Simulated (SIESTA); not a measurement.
Crystal: MoPdRuRh.

```xyz
4
Lattice="2.7794 0.0000 0.0000 -1.3897 2.4070 0.0000 0.0000 0.0000 8.9173" Properties=species:S:1:pos:R:3 pbc="T T T"
Pd    0.0000    0.0000    1.1364
Rh    0.0000    1.6047    7.7192
Ru    0.0000    1.6047    3.4233
Mo    0.0000    0.0000    5.5557
```

The cell comes from a database or a generator and needn't be the stable form of this composition.

| Quantity | Value |
| --- | --- |
| Program | SIESTA 5.4.2 |
| Task | single point |
| Functional | PBEsol |
| Potentials or basis | PseudoDojo 0.4 standard (PBEsol files) |
| Basis | DZP (energy shift 0.003 Ry; two zetas on semicore shells) |
| Grid cutoff | 800 Ry |
| Energy shift | 0.003 Ry |
| k mesh | 11 × 11 × 3 |
| Occupations | fermi-dirac, width 0.05 eV |
| Spin | no spin polarisation |

On this cell: pressure -9.3 GPa; largest force 0.064 eV/Å; band gap on the k mesh none (metal or under the smearing width).

The same run follows on a disturbed copy (atoms moved at random, drawn with an rms of 0.05 Å):

```
Pd Rh Ru Mo
1.0
     2.77935    0.00000    0.00000
    -1.38968    2.40699    0.00000
     0.00000    0.00000    8.91732
Pd Rh Ru Mo
1 1 1 1
Direct
  0.00429 0.98677 0.12694
  0.31737 0.64083 0.85782
  0.33362 0.67718 0.38581
  0.99960 0.99849 0.62614
```

Problem. What changes?

Solution. The energy (extrapolated to zero smearing) moves by +17.1 meV/atom; pressure -7.2 GPa; largest force 1.231 eV/Å; band gap on the k mesh none (metal or under the smearing width).

Forces on the atoms (eV/Å):
```
Pd  -0.066  0.038 -0.038
Rh   0.048  0.233  1.208
Ru   0.088 -0.158 -0.062
Mo  -0.070 -0.113 -1.107
```

Stress tensor (GPa, compression positive):
```
-7.77 -0.25  0.11
-0.25 -7.36  1.23
 0.11  1.23 -6.47
```

Caveats: the basis of atomic orbitals isn't converged, which shifts pressures, moduli and gaps.

Time and hardware: of two timed runs behind this (PBEsol single point; inputs of 4 atoms), the shorter took 3.9 min of wall time and the longer 4 min, on one thread of Arm Neoverse V2. Launch command: `siesta MoPdRuRh.fdf > MoPdRuRh.out 2>&1`. The hosts were shared with other jobs.
